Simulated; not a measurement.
CsGeI3: energy along a strain

CsGeI3, R3m, a = 8.358 Å, c = 10.610 Å (as given, not relaxed at this level: 0.5 GPa, forces to 0.05 eV/Å). The structure is a COD entry; whether it is the stable form wasn't checked. The program: r2SCAN, PAW, 500 eV, Γ-centred 6×6×6 mesh on 5 atoms, Gaussian smearing 0.05 eV; no spin polarisation. Cell vectors (Å): 4.179 2.413 3.537; -4.179 2.413 3.537; 0.000 -4.826 3.537. The cell is strained by x per cent times the pattern (0 0 0 1 0 0) in the order xx yy zz yz xz xy (engineering shears), with fractional coordinates held. y is the free energy over the start, V0 = 42.793 Å³/atom.

```tsv
x (%)	y (meV/atom)
-4.00	?
-2.00	0.76
0.00	0.00
1.00	0.19
3.00	1.74
4.00	3.12
```

**Question.** Fit y = c1 x + c2 x² + c3 x³ to the other rows, get the stiffness along the pattern, and predict the missing energy.

**Answer.** Least squares on the rows shown. y = −0.003438 x + 0.1908 x² + 0.001265 x³. The clamped-ion stiffness p·C·p = 2 × 1.908 eV × 160.2 / 42.793 Å³ = 14.3 GPa, which is C44 in these axes (second derivative at the start, which stands under stress). At x = -4.00 the fit asked for gives 2.99 meV/atom. The run gave 3.00 meV/atom, so the fit is 0.01 meV/atom too low, a small miss on the scale of the series. The form still works here, 33 % of the fitted range beyond its end.

Time and hardware: 6 of the runs behind this (r2SCAN single point; inputs of 5 atoms) took 91 s to 2.4 min of wall time each (median 2.4 min), on one thread of Arm Neoverse V1. Launch command: `dft run input.yaml --threads 1 --pin off --max-ram 2560MiB --backend cpu --events-out ev --progress --plain --runs-dir out`. The hosts were shared, so the times are rough. The program was a development build.
